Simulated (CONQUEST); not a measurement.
BaLiF3:

```xyz
5
Lattice="3.9886 0.0000 0.0000 0.0000 3.9886 0.0000 0.0000 0.0000 3.9886" Properties=species:S:1:pos:R:3 pbc="T T T"
Ba    0.0000    0.0000    0.0000
F     1.9943    0.0000    1.9943
F     0.0000    1.9943    1.9943
F     1.9943    1.9943    0.0000
Li    1.9943    1.9943    1.9943
```

The cell comes from a database or a generator and needn't be the stable form of this composition.

```yaml
Program: CONQUEST 1.3
Task: single point
Functional: PBE
Potentials_or_basis: PseudoDojo NC PBE, DZP, grid cutoff 150 Ha
k_mesh: 7 × 7 × 7
Occupations: fermi-dirac, width 0.05 eV
Spin: no spin polarisation
```

On this cell: pressure 2.7 GPa; largest force zero by symmetry; band gap on the k mesh 6.61 eV, direct.

The same run follows on a disturbed copy (atoms moved at random, drawn with an rms of 0.05 Å):

```
CELL_PARAMETERS angstrom
3.98858 0.00000 0.00000
0.00000 3.98858 0.00000
0.00000 0.00000 3.98858
ATOMIC_POSITIONS crystal
Ba 0.99811 0.98978 0.99304
F 0.48668 0.99930 0.50136
F 0.00967 0.50242 0.50135
F 0.50152 0.48893 0.99943
Li 0.48931 0.49552 0.50809
```

Task: What changes?

Result: The energy moves by +5.2 meV/atom; pressure 2.8 GPa; largest force 0.420 eV/Å; band gap on the k mesh 6.61 eV, direct.

Forces in eV/Å, atoms in the order of the input:
```
Ba  -0.041  0.100  0.159
F    0.212 -0.104 -0.030
F   -0.413 -0.070 -0.031
F    0.038  0.083  0.065
Li   0.205 -0.007 -0.162
```

Stress tensor (GPa, compression positive):
```
 2.93  0.01 -0.10
 0.01  2.75  0.06
-0.10  0.06  2.78
```

Caveats: spin-orbit coupling is left out, which moves the levels of the heavy elements; an odd mesh through Γ misses points on the zone boundary, where band edges often lie; the basis of atomic orbitals isn't converged, which shifts pressures, moduli and gaps.

Timing: of two timed runs behind this (PBE single point), the shorter needed 2.3 min of wall time and the longer 2.4 min, on one thread of Intel Xeon Platinum 8488C (Sapphire Rapids). Launch command: `Conquest`. The hosts were shared with other jobs.
